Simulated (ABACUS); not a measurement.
# CrB2 (P6/mmm) in ABACUS: equation of state, part 2 of 2

ABACUS 3.10.1. Earlier steps stand in the parts before.

## 4. Equation of state, PBEsol, collinear spin, ferromagnetic start, 7.66 Å³/atom (volume scaled by 0.98)

Input file INPUT:

```
INPUT_PARAMETERS
suffix              CrB2
calculation         scf
basis_type          pw
pseudo_dir          ./
symmetry            1
dft_functional      pbesol
ecutwfc             95
pseudo_rcut         7
nspin               2
nbands              16
ks_solver           dav
smearing_method     fd
smearing_sigma      0.00367493
scf_thr             1e-08
scf_nmax            100
mixing_type         broyden
mixing_beta         0.4
cal_force           1
cal_stress          1
kpar                4
```

Input file STRU:

```
ATOMIC_SPECIES
Cr 51.9961 Cr.upf
B 10.8100 B.upf

LATTICE_CONSTANT
1.8897261246

LATTICE_VECTORS
2.9500665135 0.0000000000 0.0000000000
-1.4750332567 2.5548325435 0.0000000000
0.0000000000 0.0000000000 3.0493953523

ATOMIC_POSITIONS
Direct

Cr
0.0
1
0.0000000000 0.0000000000 0.0000000000 1 1 1 mag 3

B
0.0
2
0.6666666667 0.3333333333 0.5000000000 1 1 1 mag 0
0.3333333333 0.6666666667 0.5000000000 1 1 1 mag 0
```

Input file KPT:

```
K_POINTS
0
Gamma
10 10 9 0 0 0
```

Potentials or basis: PseudoDojo NC SR 0.4.1 PBEsol standard, plane waves.

Started as:

```sh
$ OMP_NUM_THREADS=1 mpirun -np 4 abacus > log
```

running log:

```text
ABACUS v3.10.1

               Atomic-orbital Based Ab-initio Computation at UStc

 ------------------------------------------------------------------------------------

 READING GENERAL INFORMATION
                           global_out_dir = OUT.CrB2/
                           global_in_card = INPUT
                               pseudo_dir = ./
                              orbital_dir =
                                    DSIZE = 4
                                    GSIZE = 1

 READING UNITCELL INFORMATION
                                    ntype = 2
                  lattice constant (Bohr) = 1.88973
              lattice constant (Angstrom) = 1

 READING ATOM TYPE 1
                               atom label = Cr
                      L=0, number of zeta = 1
                      L=1, number of zeta = 1
                      L=2, number of zeta = 1
             number of atom for this type = 1
               magnetization of element 1 = 3

 READING ATOM TYPE 2
                               atom label = B
                      L=0, number of zeta = 1
                      L=1, number of zeta = 1
                      L=2, number of zeta = 1
             number of atom for this type = 2
               magnetization of element 2 = 0

                        TOTAL ATOM NUMBER = 3
DIRECT COORDINATES
    atom                   x                   y                   z     mag                  vx                  vy                  vz
taud_Cr1            0.0000000000        0.0000000000        0.0000000000  3.0000        0.0000000000        0.0000000000        0.0000000000
taud_B1            0.6666666667        0.3333333333        0.5000000000  0.0000        0.0000000000        0.0000000000        0.0000000000
taud_B2            0.3333333333        0.6666666667        0.5000000000  0.0000        0.0000000000        0.0000000000        0.0000000000

                          Volume (Bohr^3) = 155.097
                             Volume (A^3) = 22.983

 Lattice vectors: (Cartesian coordinate: in unit of a_0)
             +2.95007                  +0                  +0
             -1.47503            +2.55483                  +0
                   +0                  +0             +3.0494
 Reciprocal vectors: (Cartesian coordinate: in unit of 2 pi/a_0)
            +0.338975           +0.195708                  -0
                   -0           +0.391415                  -0
                   +0                  -0           +0.327934
[... 235 lines left out ...]

 -------------------------------------------
 SELF-CONSISTENT
 -------------------------------------------
                                 init_chg = atomic

 PW ALGORITHM --------------- ION=   1  ELEC=   1--------------------------------
          total magnetism (Bohr mag/cell) = 1.10961
       absolute magnetism (Bohr mag/cell) = 1.18102
                        nelec for spin up = 10.5548
                      nelec for spin down = 9.44519
[... 225 lines left out ...]
 Density error is 1.22361278378e-09
                          Error Threshold = 1.78216014053e-10
----------------------------------------------------------
     Energy           Rydberg                 eV
----------------------------------------------------------
 E_KohnSham     -189.6333951549      -2580.0947051922
 E_KS(sigma->0) -189.6328169416      -2580.0868381962
 E_Harris       -189.6333325246      -2580.0938530633
 E_band         -9.6216203298        -130.9088604783
 E_one_elec     -65.4004637546       -889.8189589054
 E_Hartree      44.3043575054        602.7917083019
 E_xc           -31.2487287593       -425.1607663829
 E_Ewald        -137.2874037197      -1867.8909542138
 E_entropy(-TS) -0.0011564267        -0.0157339920
 E_descf        0.0000000000         0.0000000000
 E_exx          0.0000000000         0.0000000000
 E_Fermi        1.2420221761         16.8985786370
----------------------------------------------------------

 charge density convergence is achieved
 final etot is -2580.0947052 eV
 EFERMI = 16.898578637 eV

 STATE ENERGY(eV) AND OCCUPATIONS    NSPIN == 2
SPIN UP :
 1/18 kpoint (Cartesian) = 0.0000 0.0000 0.0000 (2435 pws)
       1       -55.5416     0.00111111
       2       -27.0968     0.00111111
       3       -26.9402     0.00111111
       4       -26.9402     0.00111111
       5        1.96500     0.00111111
       6        12.9303     0.00111111
[... 8 lines left out ...]
      15        22.1652    1.99744e-49
      16        25.0188    3.26830e-74
[... 76 lines left out ...]
       3       -27.0686     0.00333333
       4       -26.9850     0.00333333
       5        6.24101     0.00333333
       6        6.48198     0.00333333
[... 8 lines left out ...]
      15        24.3242    1.05780e-67
      16        24.3333    8.81705e-68

[... levels at 30 further k points ...]

------------------------------------------------------------------------------------------
 TOTAL-FORCE (eV/Angstrom)
------------------------------------------------------------------------------------------
                       Cr1         0.0000000000         0.0000000000         0.0000000000
                        B1         0.0000000000         0.0000000000         0.0000000000
                        B2         0.0000000000         0.0000000000         0.0000000000
------------------------------------------------------------------------------------------

----------------------------------------------------------------
 TOTAL-STRESS (KBAR)
----------------------------------------------------------------
       -25.7135375431         0.0000000005        -0.0000000000
         0.0000000005       -25.7135375440         0.0000000000
         0.0000000000        -0.0000000000       -91.1804912218
----------------------------------------------------------------
 TOTAL-PRESSURE: -47.535855 KBAR

 --------------------------------------------
 !FINAL_ETOT_IS -2580.0947051921534694 eV
 --------------------------------------------
```

stdout:

```text
ABACUS v3.10.1

               Atomic-orbital Based Ab-initio Computation at UStc

%%%%%%%%%%%%%%%%%%%%%%%%%%%%%%%%%%%%%%%%%%%%%%%%%%%%%%%%%%%%%%%%%%%%%%%%%%%%%%%%%%%%%%%%%%%%%%%%%%%%%%%%%
 Warning: the number of valence electrons in pseudopotential > 6 for Cr: [Ar] 3d5 4s1
[... 41 lines left out ...]
 TOTAL-STRESS (KBAR)
----------------------------------------------------------------
       -25.7135375431         0.0000000005        -0.0000000000
         0.0000000005       -25.7135375440         0.0000000000
         0.0000000000        -0.0000000000       -91.1804912218
----------------------------------------------------------------
 TOTAL-PRESSURE: -47.535855 KBAR
```

Results:

| Item | Value |
| --- | --- |
| Free energy | -2580.0947 eV |
| Pressure | -4.8 GPa |
| Band gap on the k mesh | none (metal or under the smearing width) |
| Net moment | 1.24 μB per cell |
| Absolute moment | 1.34 μB per cell |

Caveat: a cell with one magnetic atom can't hold antiferromagnetic order, which such compounds often take.

## 5. Equation of state, PBEsol, collinear spin, ferromagnetic start, 7.82 Å³/atom

INPUT is that of step 4.

Edit STRU of step 4 so:

```diff
@@ -8,5 +8,5 @@
 LATTICE_VECTORS
-2.9500665135 0.0000000000 0.0000000000
--1.4750332567 2.5548325435 0.0000000000
-0.0000000000 0.0000000000 3.0493953523
+2.9700000000 0.0000000000 0.0000000000
+-1.4850000000 2.5720954492 0.0000000000
+0.0000000000 0.0000000000 3.0700000000
```

KPT is that of step 4.

Started as:

```sh
$ OMP_NUM_THREADS=1 mpirun -np 4 abacus > log
```

Hardware: 4 MPI ranks of Intel Xeon 6975P-C (Granite Rapids), shared host.

Results (log left out):

```
Free energy            : -2580.0737 eV
Pressure               : -9.6 GPa
Band gap on the k mesh : none (metal or under the smearing width)
Net moment             : 1.33 μB per cell
Absolute moment        : 1.44 μB per cell
```

Caveat: a cell with one magnetic atom can't hold antiferromagnetic order, which such compounds often take.

## 6. Equation of state, PBEsol, collinear spin, ferromagnetic start, 7.97 Å³/atom (volume scaled by 1.02)

INPUT is that of step 5.

Edit STRU of step 5 so:

```diff
@@ -8,5 +8,5 @@
 LATTICE_VECTORS
-2.9700000000 0.0000000000 0.0000000000
--1.4850000000 2.5720954492 0.0000000000
-0.0000000000 0.0000000000 3.0700000000
+2.9896694474 0.0000000000 0.0000000000
+-1.4948347237 2.5891296903 0.0000000000
+0.0000000000 0.0000000000 3.0903317183
```

KPT is that of step 5.

Potentials or basis: PseudoDojo NC SR 0.4.1 PBEsol standard, plane waves.

Started as:

```sh
$ OMP_NUM_THREADS=1 mpirun -np 4 abacus > log
```

Hardware: 4 MPI ranks of Intel Xeon 6975P-C (Granite Rapids), shared host.

Results (log left out):

```yaml
Free_energy: -2580.0394 eV
Pressure: -13.7 GPa
Band_gap_on_the_k_mesh: none (metal or under the smearing width)
Net_moment: 1.43 μB per cell
Absolute_moment: 1.57 μB per cell
```

Caveat: a cell with one magnetic atom can't hold antiferromagnetic order, which such compounds often take.

## 7. Equation of state, PBEsol, collinear spin, ferromagnetic start, 8.13 Å³/atom (volume scaled by 1.04)

INPUT is that of step 6.

Edit STRU of step 6 so:

```diff
@@ -8,5 +8,5 @@
 LATTICE_VECTORS
-2.9896694474 0.0000000000 0.0000000000
--1.4948347237 2.5891296903 0.0000000000
-0.0000000000 0.0000000000 3.0903317183
+3.0090834293 0.0000000000 0.0000000000
+-1.5045417147 2.6059426919 0.0000000000
+0.0000000000 0.0000000000 3.1103993697
```

KPT is that of step 6.

Started as:

```sh
$ OMP_NUM_THREADS=1 mpirun -np 4 abacus > log
```

The run converged. Its results:

- Free energy: -2579.9953 eV
- Pressure: -16.6 GPa
- Band gap on the k mesh: none (metal or under the smearing width)
- Net moment: 1.62 μB per cell
- Absolute moment: 1.78 μB per cell

Caveat: a cell with one magnetic atom can't hold antiferromagnetic order, which such compounds often take.

## 8. Equation of state, PBEsol, collinear spin, ferromagnetic start, 8.29 Å³/atom (volume scaled by 1.06)

INPUT is that of step 7.

Edit STRU of step 7 so:

```diff
@@ -8,5 +8,5 @@
 LATTICE_VECTORS
-3.0090834293 0.0000000000 0.0000000000
--1.5045417147 2.6059426919 0.0000000000
-0.0000000000 0.0000000000 3.1103993697
+3.0282500826 0.0000000000 0.0000000000
+-1.5141250413 2.6225415005 0.0000000000
+0.0000000000 0.0000000000 3.1302113648
```

KPT is that of step 7.

Started as:

```sh
$ OMP_NUM_THREADS=1 mpirun -np 4 abacus > log
```

Hardware: 4 MPI ranks of Intel Xeon 6975P-C (Granite Rapids), shared host.

It converged, with:

| Item | Value |
| --- | --- |
| Free energy | -2579.9416 eV |
| Pressure | -20.0 GPa |
| Band gap on the k mesh | none (metal or under the smearing width) |
| Net moment | 1.70 μB per cell |
| Absolute moment | 1.89 μB per cell |

Caveat: a cell with one magnetic atom can't hold antiferromagnetic order, which such compounds often take.

## 9. Equation of state, PBEsol, collinear spin, ferromagnetic start

Potentials or basis: PseudoDojo NC SR 0.4.1 PBEsol standard, plane waves.

This step only gathers the single runs of the series.

What came out:

- Equilibrium volume: 7.52 Å³/atom
- Bulk modulus at fixed shape and positions: 275 GPa
- Pressure derivative of the bulk modulus: 6.2 (rough: it moves with the points fitted)

Energy against volume, from the lowest point:
| volume (Å³/atom) | energy (meV/atom) |
| --- | --- |
| 7.348 | 3.38 |
| 7.505 | 0.00 |
| 7.661 | 2.07 |
| 7.817 | 9.07 |
| 7.974 | 20.50 |
| 8.130 | 35.22 |
| 8.286 | 53.11 |

Caveat: the cell was scaled at fixed shape and fractional positions, which overstates the stiffness of a crystal with free parameters, most of all of layers and chains.
